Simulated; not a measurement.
CuCl, DFT, LDA, all-electron LAPW, scalar-relativistic, run on 1 thread of Arm Neoverse V1 on a shared host.

The geometry is COD entry 9013925, unchecked; take it as a test cell. The listed cell was then made from it by scaling, straining or moving an atom.

Command: `dft run input.yaml --threads 1 --pin off --max-ram 3072MiB --backend cpu --events-out ev --progress --plain --runs-dir out`

```yaml
crystal:
  lattice:
    - [0.0, 2.7101, 2.791403]
    - [2.7101, 0.0, 2.791403]
    - [2.7101, 2.7101, 0.0]
  atoms:
    - { symbol: Cu, position: [0.0, 0.0, 0.0] }
    - { symbol: Cl, position: [0.75, 0.75, 0.75] }
kpoints:
  mp_grid: { grid: [11, 11, 11] }
  band_path:
    path:
      - [0.0, 0.0, 0.0]
      - [0.5, 0.0, 0.5]
      - [0.75, 0.25, 0.5]
      - [0.5, 0.5, 0.5]
      - [0.0, 0.0, 0.0]
      - [0.5, 0.5, 0.0]
      - [0.6321755114, 0.6321755114, 0.2643510227]
      - [0.3678244886, 0.3678244886, 0.7356489773]
      - [0.0, 0.0, 0.0]
    npoints: 5
scf:
  occupations: { method: fermi_dirac, width: 0.03 }
hamiltonian:
  xc: lda
  pseudopotentials: { kind: all_electron, lapw: { basis_error: 0.00025 } }
output:
  forces: true
  stress: true
  eigenvalues: true
```

(1) How large is the problem that the program sets up?

(2) About how long does it take, and how much memory does it use?

Results:

(1) 126 irreducible k-points, 533 plane waves at Γ, 21 bands.

(2) 64 s of wall time for 7 SCF iterations, with a peak of 0.51 GiB. Times on shared machines scatter by tens of per cent.
